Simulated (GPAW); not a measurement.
Runs of GPAW 26.7.0 on C. The structure is monoclinic, space group C2/m (No. 12). The conventional cell has a = 4.255 Å, b = 2.457 Å, c = 3.765 Å, α = 90.00°, β = 111.49°, γ = 90.00°. Around C (site symmetry m) lie 3 C at 1.42 Å. This is a stacking variant of graphite.

| task | level | potentials or basis | cell | k mesh | cutoff (eV) | maxiter | convergence | optimizer | fmax | max steps | gap on the mesh (eV) | pressure (GPa) | relaxed volume (Å³/atom) | largest force (eV/Å) |
| --- | --- | --- | --- | --- | --- | --- | --- | --- | --- | --- | --- | --- | --- | --- |
| single point | LDA | the program's PAW data sets (release 1.2.1) made for this functional, pw | as given | 10 × 10 × 6 | 650 | 120 | default | - | - | - | (a) | -3.9 | - | - |
| relaxation of cell and atoms | PBEsol | PAW data sets generated in the run's folder for this functional, pw | relaxed | 9 × 9 × 6 | 800 | 150 | density=1e-05 forces=0.0001 | BFGS | 0.02 eV/Å | 60 | 0.60 | 0.0 | (b) | - |
| relaxation of cell and atoms | PBEsol+D3 | PAW data sets generated in the run's folder for this functional, pw | relaxed | 9 × 9 × 6 | 800 | 150 | density=1e-05 forces=0.0001 | BFGS | 0.02 eV/Å | 60 | 0.80 | 0.0 | 8.43 | 0.02 |
| relaxation of cell and atoms | PBEsol+D3(BJ)+ATM | PAW data sets generated in the run's folder for this functional, pw | relaxed | 9 × 9 × 6 | 800 | 150 | density=1e-05 forces=0.0001 | BFGS | 0.02 eV/Å | 60 | 0.79 | 0.0 | 8.47 | 0.01 |
| relaxation of cell and atoms | PBEsol+D4 | PAW data sets generated in the run's folder for this functional, pw | relaxed | 9 × 9 × 6 | 800 | 150 | density=1e-05 forces=0.0001 | BFGS | 0.02 eV/Å | 60 | 0.80 | -0.2 | 8.42 | 0.02 |
| relaxation of cell and atoms | PBEsol+D3(BJ) | PAW data sets generated in the run's folder for this functional, pw | relaxed | 9 × 9 × 6 | 800 | 150 | density=1e-05 forces=0.0001 | BFGS | 0.02 eV/Å | 60 | (c) | 0.0 | 8.40 | 0.02 |

Alike in all rows: no spin polarisation; smearing fermi-dirac 0.05 eV.

Problem. Estimate the missing entries.

Solution. (a) 1.35; (b) 8.91; (c) 0.82.

Caveats: the real-space grid changes only in steps as the cell moves (some runs); an odd mesh through Γ misses points on the zone boundary, where band edges often lie (some runs); the cutoff is short for stress and forces, so pressures can be off by a GPa or more (some runs); this functional lacks dispersion, which binds the layers, so the pressure and a relaxed spacing across them are unreliable (some runs).

Run times: 6 timed runs behind this (inputs of 2 atoms) needed 16 s to 3.8 min of wall time each (median 3.3 min), on one thread of Arm Neoverse V1 or Arm Neoverse V2. Among them: LDA single point, 16 s; PBEsol+D4 cell relaxation, 3 min; PBEsol cell relaxation, 3.3 min; PBEsol+D3 cell relaxation, 3.3 min; PBEsol+D3(BJ) cell relaxation, 3.3 min. Each time covers all that its run computed. The hosts were shared with other jobs.
